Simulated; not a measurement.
# Hf3N2: tests of the settings

One table from this session's results is given with a row withheld; the runs are named, their logs left out.

Program: an electronic-structure code. Level of theory: DFT r2SCAN, scalar-relativistic, plane waves, PAW for the base; runs at other levels say so in their headings and inputs. These are calculated values, not measurements.

1 further run of the same task is left out (set aside as unsound or not needed).

### The system as given

The structure is trigonal, space group R-3m (No. 166). Conventional cell: a = 3.199 Å, b = 3.199 Å, c = 23.265 Å, α = 90.00°, β = 90.00°, γ = 120.00°. Hf (site symmetry 3m) has 3 N at 2.29 Å in its first shell of neighbours. Around Hf (site symmetry -3m) lie 6 N at 2.24 Å. Around N (site symmetry 3m) lie 6 Hf at 2.24 to 2.29 Å.

Structure file:

```xyz
5
Lattice="1.5994 0.9234 7.7548 -1.5994 0.9234 7.7548 0.0000 -1.8469 7.7548" Properties=species:S:1:pos:R:3 pbc="T T T"
Hf    0.0000    0.0000   18.1328
Hf    0.0000    0.0000    5.1317
Hf    0.0000    0.0000    0.0000
N     0.0000    0.0000   14.2359
N     0.0000    0.0000    9.0286
```

Source of the structure: the Materials Project (structure only). It is taken as it stands there.

### The base run, which the others are set against

Contents of input.yaml:

```yaml
crystal:
  lattice:
    - [1.5994260774, 0.9234290764, 7.7548432223]
    - [-1.5994260774, 0.9234290764, 7.7548432223]
    - [0.0, -1.8468581527, 7.7548432223]
  atoms:
    - { symbol: Hf, position: [0.77941866, 0.77941866, 0.77941866] }
    - { symbol: Hf, position: [0.22058134, 0.22058134, 0.22058134] }
    - { symbol: Hf, position: [0.0, 0.0, 0.0] }
    - { symbol: "N", position: [0.61191553, 0.61191553, 0.61191553] }
    - { symbol: "N", position: [0.38808447, 0.38808447, 0.38808447] }
basis:
  ecutwfc: 500
kpoints:
  mp_grid: { grid: [12, 12, 12] }
hamiltonian:
  xc: r2scan
scf:
  occupations: { method: gaussian, width: 0.1 }
output:
  forces: true
  stress: true
  eigenvalues: true
  populations: true
```

Its results, from an earlier run: -9595.3699 eV/atom at zero smearing, pressure 1.99 GPa, largest force 0.131 eV/Å, no gap on the mesh, in 11 SCF cycles and 2 min.

The first run:

Contents of input.yaml:

```yaml
crystal:
  lattice:
    - [1.5994260774, 0.9234290764, 7.7548432223]
    - [-1.5994260774, 0.9234290764, 7.7548432223]
    - [0.0, -1.8468581527, 7.7548432223]
  atoms:
    - { symbol: Hf, position: [0.77941866, 0.77941866, 0.77941866] }
    - { symbol: Hf, position: [0.22058134, 0.22058134, 0.22058134] }
    - { symbol: Hf, position: [0.0, 0.0, 0.0] }
    - { symbol: "N", position: [0.61191553, 0.61191553, 0.61191553] }
    - { symbol: "N", position: [0.38808447, 0.38808447, 0.38808447] }
basis:
  ecutwfc: 420
kpoints:
  mp_grid: { grid: [12, 12, 12] }
hamiltonian:
  xc: lda
scf:
  occupations: { method: gaussian, width: 0.1 }
output:
  forces: true
  stress: true
  eigenvalues: true
```

Run with:

```bash
> dft run input.yaml --threads 1 --pin off --max-ram 2560MiB --backend cpu --events-out ev --progress --plain --runs-dir out
```

Steps of the session up to this table: Functional set to LDA; Functional set to PBE; Functional set to PBEsol.

One table of the session follows, with a row left open; its other results are not shown here.

It belongs to the step «The sweep of the functional side by side». 

| functional | largest force (eV/Å) |
| --- | --- |
| r2SCAN | 0.131 |
| LDA | ? |
| PBE | 0.182 |
| PBEsol | 0.234 |

**Question.** Estimate the row for LDA.

**Answer.** largest force (eV/Å): 0.371. In the column «largest force (eV/Å)» it is the highest.

Wall-clock times with 5 atoms in the input, where recorded: LDA single point, 42 s; PBEsol single point, 43 s; PBE single point, 60 s; r2SCAN single point (3 runs), 3.4 to 5.3 min each; r2SCAN single point with spin-orbit coupling, 15 min. They ran on one thread of Arm Neoverse V1 or Intel Xeon at 2.5 GHz (Skylake/Cascade Lake). This isn't a like-for-like benchmark. The hosts were shared with other jobs. The program was a development build.
